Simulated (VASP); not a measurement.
Ga11CoAs12 (a cell with a defect): single point with PBEsol+U

Crystal: Ga11CoAs12 (a cell with a defect).

```
CELL_PARAMETERS angstrom
0.00000 8.48055 8.48055
5.65370 0.00000 5.65370
5.65370 5.65370 0.00000
ATOMIC_POSITIONS crystal
Co 0.00000 0.00000 0.00000
Ga 0.00000 0.00000 0.50000
Ga 0.00000 0.50000 0.00000
Ga 0.00000 0.50000 0.50000
Ga 0.33333 0.00000 0.00000
Ga 0.33333 0.00000 0.50000
Ga 0.33333 0.50000 0.00000
Ga 0.33333 0.50000 0.50000
Ga 0.66667 0.00000 0.00000
Ga 0.66667 0.00000 0.50000
Ga 0.66667 0.50000 0.00000
Ga 0.66667 0.50000 0.50000
As 0.08333 0.12500 0.12500
As 0.08333 0.12500 0.62500
As 0.08333 0.62500 0.12500
As 0.08333 0.62500 0.62500
As 0.41667 0.12500 0.12500
As 0.41667 0.12500 0.62500
As 0.41667 0.62500 0.12500
As 0.41667 0.62500 0.62500
As 0.75000 0.12500 0.12500
As 0.75000 0.12500 0.62500
As 0.75000 0.62500 0.12500
As 0.75000 0.62500 0.62500
```

```
Program                : VASP 6.6.1
Task                   : single point
Functional             : PBEsol
Potentials or basis    : VASP PAW PBE potentials, release 64 (Co, Ga_d, As)
Cutoff                 : 350 eV
k mesh                 : 2 × 2 × 2
Occupations            : gaussian, width 0.03 eV
Spin                   : collinear spin, ferromagnetic start
Starting moments       : [3.0, 0.0, 0.0, 0.0, 0.0, 0.0, 0.0, 0.0, 0.0, 0.0, 0.0, 0.0, 0.0, 0.0, 0.0, 0.0, 0.0, 0.0, 0.0, 0.0, 0.0, 0.0, 0.0, 0.0] μB
Hubbard terms          : Co d U = 4 eV
Dq                     : -1
Further INCAR settings : LREAL = Auto; ALGO = All; EDIFF = 1e-05; NBANDS = 128; ISYM = 0; NELECT = 213.0
```

```
Largest force                                         : 0.565 eV/Å
Band gap on the k mesh                                : 0.05 eV, direct
Net moment                                            : 2.99 μB per cell
Site moments                                          : Co +2.42; Ga +0.01, +0.00; As +0.04, +0.00, +0.02, +0.01 μB
Valence electrons inside the program's atomic spheres : Co 7.95; Ga 11.69, 11.70; As 2.85, 2.86
```

Forces in eV/Å, atoms in the order of the input:
```
Co  -0.049  0.060  0.060
Ga  -0.045 -0.008  0.447
Ga  -0.045  0.447 -0.008
Ga  -0.469  0.035  0.035
Ga   0.314 -0.154 -0.154
Ga   0.127 -0.310 -0.089
Ga   0.127 -0.089 -0.310
Ga  -0.006 -0.057 -0.057
Ga   0.297  0.021  0.021
Ga  -0.088 -0.270  0.107
Ga  -0.088  0.107 -0.270
Ga  -0.028 -0.020 -0.019
As  -0.319 -0.315 -0.315
As   0.315  0.347 -0.316
As   0.315 -0.315  0.346
As   0.062 -0.031 -0.031
As  -0.243  0.134  0.134
As   0.021  0.111 -0.030
As   0.021 -0.030  0.111
As  -0.019  0.056  0.056
As  -0.207  0.230  0.230
As  -0.029  0.059 -0.026
As  -0.029 -0.026  0.059
As   0.064  0.021  0.021
```

Levels at points of the mesh, in eV from the valence-band top:
Spin up:
| k point | band 106 | band 107 | band 108 | band 109 | band 110 | band 111 |
| --- | --- | --- | --- | --- | --- | --- |
| (0.00, 0.00, 0.00) | -0.18 | -0.02 | 0.00 | 0.05 | 0.51 | 0.59 |
| (0.50, 0.00, 0.00) | -0.86 | -0.17 | -0.16 | 0.47 | 0.56 | 0.94 |
| (0.00, 0.50, 0.00) | -1.14 | -0.62 | -0.49 | 0.86 | 1.14 | 1.51 |
| (0.00, 0.00, 0.50) | -1.14 | -0.62 | -0.49 | 0.86 | 1.14 | 1.51 |
| (0.50, 0.00, 0.50) | -1.25 | -1.19 | -0.60 | 1.57 | 1.59 | 1.74 |
| (0.50, 0.50, 0.00) | -1.25 | -1.19 | -0.60 | 1.57 | 1.59 | 1.74 |
| (0.00, 0.50, 0.50) | -1.07 | -1.02 | -0.47 | 1.38 | 1.38 | 1.50 |
| (0.50, 0.50, 0.50) | -1.26 | -0.91 | -0.64 | 1.55 | 1.62 | 1.69 |
Spin down:
```csv
k point,band 103,band 104,band 105,band 106,band 107,band 108
"(0.00, 0.00, 0.00)",-0.66,-0.66,-0.66,0.06,0.50,0.59
"(0.50, 0.00, 0.00)",-1.01,-0.82,-0.81,0.38,0.56,0.68
"(0.00, 0.50, 0.00)",-1.24,-1.03,-0.98,0.71,0.87,1.07
"(0.00, 0.00, 0.50)",-1.24,-1.03,-0.98,0.71,0.87,1.07
"(0.50, 0.00, 0.50)",-1.56,-1.25,-1.11,0.69,0.97,1.20
"(0.50, 0.50, 0.00)",-1.56,-1.25,-1.11,0.69,0.97,1.20
"(0.00, 0.50, 0.50)",-1.41,-1.17,-0.93,0.71,0.99,1.20
"(0.50, 0.50, 0.50)",-1.38,-1.20,-1.14,0.67,0.93,1.20
```

Eigenvalues of the final occupation matrices:
```csv
site,spin,trace,eigenvalues
site 1 d,1,4.75,0.94 0.94 0.96 0.96 0.96
site 1 d,2,2.41,0.17 0.20 0.20 0.92 0.92
```

Run time: 7.2 min on 4 MPI ranks on Intel(R) Xeon(R) Platinum 8488C (Sapphire Rapids) (shared host), peak memory 0.79 GiB a rank.

Caveat: the k mesh is coarse (spacing up to 0.48 Å⁻¹), so the values aren't converged; the cell is charged against a uniform background, so pressure and absolute levels hang on convention; the PAW data sets were made with another functional, which shifts forces and pressure a little; the U is typed as a test and isn't derived for this compound. The state reached can hang on the start; a lower one may exist.
